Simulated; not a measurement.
Structures of TaGe2: which is lowest?

Plane-wave DFT with scalar-relativistic PAW potentials, cutoff 420 eV, Γ-centred meshes chosen by cell and gap, Gaussian smearing with energies taken to zero width. Every cell was relaxed (cell and atoms) in a run of its own, within the symmetry of its start. Functional: PBE.

Relaxed structures (starts from databases or built by putting these elements on another compound's sites):
A. P4_2/mnm, 6 atoms in the computed cell, a = 6.960 Å, c = 2.821 Å; sites (symmetry × multiplicity) Ta m.mm × 2, Ge m.2m × 4; start: built
B. I-42d, 6 atoms in the computed cell, a = 6.043 Å, c = 5.665 Å; sites (symmetry × multiplicity) Ta -4.. × 4, Ge .2. × 8; start: built
C. I4/mmm, 3 atoms in the computed cell, a = 3.400 Å, c = 8.542 Å; sites (symmetry × multiplicity) Ta 4/mmm × 2, Ge 4mm × 4; start: built
D. P6_222, 9 atoms in the computed cell, a = 5.008 Å, c = 6.799 Å; sites (symmetry × multiplicity) Ta 222 × 3, Ge ..2 × 6; start: database

Q: Rank them by energy. Could pressure change the order?

A:
```csv
structure,group,E − E(lowest) (meV/atom),V (Å³/atom),gap on mesh (eV)
D,P6_222,0.0,16.41,0.00
C,I4/mmm,41,16.46,0.00
B,I-42d,80,17.24,0.00
A,P4_2/mnm,505,22.78,0.00
```

D is lowest, 41 meV/atom under C. The two lowest differ in volume by under 3 %, too little for a first-order estimate of what pressure does to that pair (other pairs aren't weighed here); with rigid cells even 3 % in favour of the higher one would need about 13 GPa. Other structures may lie lower than all of these, and vibrations aren't counted.

Spin-orbit coupling is left out, which matters for the bands of heavy elements.

Timing: 5 timed runs behind this (PBE cell relaxation; inputs of 3 to 9 atoms) needed 68 s to 6.5 min of wall time each (median 3.9 min), on one thread of Arm Neoverse V1 or Intel Xeon Platinum 8581C (Emerald Rapids). Launch command: `dft run input.yaml --threads 1 --pin off --max-ram 2560MiB --backend cpu --events-out ev --progress --plain --runs-dir out`. The hosts were shared, so the times are rough. The program was a development build.
